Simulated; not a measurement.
This LaNbO4 structure is the end of a relaxation. It was relaxed at this level from a cell as deposited in COD.

Method: DFT PBE, scalar-relativistic, plane waves, PAW. Cutoff 420 eV, Γ-centred mesh, Gaussian smearing, no spin polarisation.

```xyz
12
Lattice="3.8359 -5.8698 0.0000 3.8359 5.8698 0.0000 -3.8248 0.0000 3.8464" Properties=species:S:1:pos:R:3 pbc="T T T"
La    2.8797   -1.4691    0.9616
La    0.9673    1.4691    2.8848
Nb    2.8797    4.4119    0.9616
Nb    0.9673   -4.4119    2.8848
O     4.4248    3.4077    0.6218
O     1.3346    3.4077    1.3014
O    -0.5778   -3.4077    3.2246
O     2.5124   -3.4077    2.5451
O    -0.6189   -0.4663    2.5183
O     2.5534   -0.4663    3.2514
O     4.4658    0.4663    1.3281
O     1.2935    0.4663    0.5951
```

Formation energies are uncorrected and refer to the elements' standard structures at the same level (O₂ as a molecule).

(1) Find its symmetry and describe it.

(2) How far does it lie from the elements in energy?

(3) Is it a metal?

Answers

(1) C2/c (No. 15). Conventional cell: a = 7.672 Å, b = 11.740 Å, c = 5.424 Å, β = 134.8°. La is surrounded by 8 O at 2.52–2.53 Å, 8 Nb at 3.84–4.00 Å, 4 O at 3.96 Å and 4 La at 4.00 Å; around Nb lie 4 O at 1.87–1.88 Å, 4 O at 2.98–3.01 Å, 8 La at 3.84–4.00 Å and 4 Nb at 3.98–4.02 Å; O on its first site is surrounded by 1 Nb at 1.87 Å and 2 La at 2.52–2.53 Å; O on its second site has 1 Nb at 1.88 Å and 2 La at 2.52–2.53 Å.

(2) −3.154 eV/atom. A negative formation energy is needed for stability but isn't enough: competing phases decide.

(3) No, the gap on the 6×6×6 mesh is 4.15 eV.

The last run used a 6×6×6 mesh for its 12-atom cell and Gaussian smearing of 0.02 eV. Kohn–Sham gaps at this level usually fall short of measured ones. A structure relaxed within its symmetry needn't be a true minimum.

Wall times with 12 atoms in the input, where recorded: PBE single point, 14 s; PBE cell relaxation (2 runs), 2.5 to 6.4 min each. They ran on one thread of Intel Xeon Platinum 8259CL (Skylake/Cascade Lake). Launch command: `dft run input.yaml --threads 1 --pin off --max-ram 2560MiB --backend cpu --events-out ev --progress --plain --runs-dir out`. This isn't a like-for-like benchmark. The hosts were shared with other jobs. The program was a development build.
